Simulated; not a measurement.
BaO (P6_3/mmc) from a database structure at its r2SCAN geometry, in a plane-wave code. One PBEsol run serves as the base. The settings are then varied one at a time, some on purpose to values that make no sense. Doubtful ones may also carry a cap on iterations. All numbers are computed, and spin polarisation is off unless an edit sets a moment.

Base input:
```yaml
crystal:
  lattice:
    - [3.7867567966, 0.0, 0.0]
    - [-1.8933783983, 3.2794275838, 0.0]
    - [0.0, 0.0, 6.6167311954]
  atoms:
    - { symbol: Ba, position: [0.3333333333, 0.6666666667, 0.25] }
    - { symbol: Ba, position: [0.6666666667, 0.3333333333, 0.75] }
    - { symbol: O, position: [0.0, 0.0, 0.5] }
    - { symbol: O, position: [0.0, 0.0, 0.0] }
kpoints:
  mp_grid: { grid: [6, 6, 4] }
hamiltonian:
  xc: pbesol
scf:
  occupations: { method: fixed }
  n_extra_bands: 5
output:
  forces: true
  stress: true
  eigenvalues: true
  write_density: true
  write_potential: true
  elf: true
  volumetric_format: npy
```

Base results:
```
Basis set: ecut = 420 eV, 1607 PW (Γ)
Symmetry: 24 space group operations
Space group: P63/mmc (ITA 194)
k-points: 21 of 144
SCF converged after 7 iterations
Free energy (F): -12852.145873 eV
Fermi energy:    8.819065 eV
--- Stress (GPa, compression-positive) ---
       -2.227210       0.000000       0.000000
        0.000000      -2.227210       0.000000
        0.000000       0.000000      -2.675697
  P = ⅓ Tr σ = -2.3767 GPa (-23.767 kbar)
```
The gap over this mesh is 2.445 eV.

Command: `dft run input.yaml --threads 4 --pin off --max-ram 4608MiB --backend cpu --events-out ev --progress --plain --runs-dir out`. It took 1.9 s on 4 threads of Arm Neoverse N1, on a shared host, load about 0.9 per core; peak host memory 0.44 GiB.

**Question.** What happens with this change?
```yaml
scf:
  n_extra_bands: 1
```

**Answer.** Energy, stress and gap stay within 1 meV an atom, 0.1 GPa and 0.005 eV of the base. Empty bands don't enter the energy of an insulator with fixed occupations.

**Question.** These lines are set or replaced. What follows?
```yaml
scf:
  occupations: { method: cold, width: 0.05 }
```

**Answer.** Energy, stress and gap stay within 1 meV an atom, 0.1 GPa and 0.005 eV of the base. The width is small against the gap, so it doesn't matter.

**Question.** These lines are set or replaced. What follows?
```yaml
scf:
  occupations: { method: cold, width: 0.001 }
```

**Answer.** Energy, stress and gap stay within 1 meV an atom, 0.1 GPa and 0.005 eV of the base. The width is small against the gap, so it doesn't matter.

**Question.** The input is altered as follows. How does the run end?
```yaml
scf:
  mixing: { ndim: 1 }
  max_iter: 74
```

**Answer.** It converges in 17 iterations against the base's 7. This key steers the way to the solution, not the solution: the results stay as they were.

**Question.** Predict the outcome of this edit.
```yaml
scf:
  mixing: { ndim: 2 }
  max_iter: 69
```

**Answer.** It converges in 9 iterations against the base's 7. This key steers the way to the solution, not the solution: the results stay as they were.

One of the further runs printed
```
SCF converged after 7 iterations
Free energy (F): -13071.863704 eV
Fermi energy:    8.765845 eV
--- Stress (GPa, compression-positive) ---
        0.002635       0.000000       0.000000
        0.000000       0.002635       0.000000
        0.000000       0.000000      -0.000545
  P = ⅓ Tr σ = 0.0016 GPa (0.016 kbar)
```

**Question.** Which setting had been changed?
A. kpoints.mp_grid.grid: [3, 3, 3]
B. hamiltonian.pseudopotentials: nc
C. hamiltonian.xc: r2scan
D. scf.convergence.dr2_threshold: 1e-12

**Answer.** C. The cutoff follows the functional, from 420 to 500 eV. The mean stress moves by +2.38 GPa and the gap on the mesh by +0.452 eV (to 2.897). It's another functional on the same cell, so totals aren't comparable.

Spin-orbit coupling is left out.
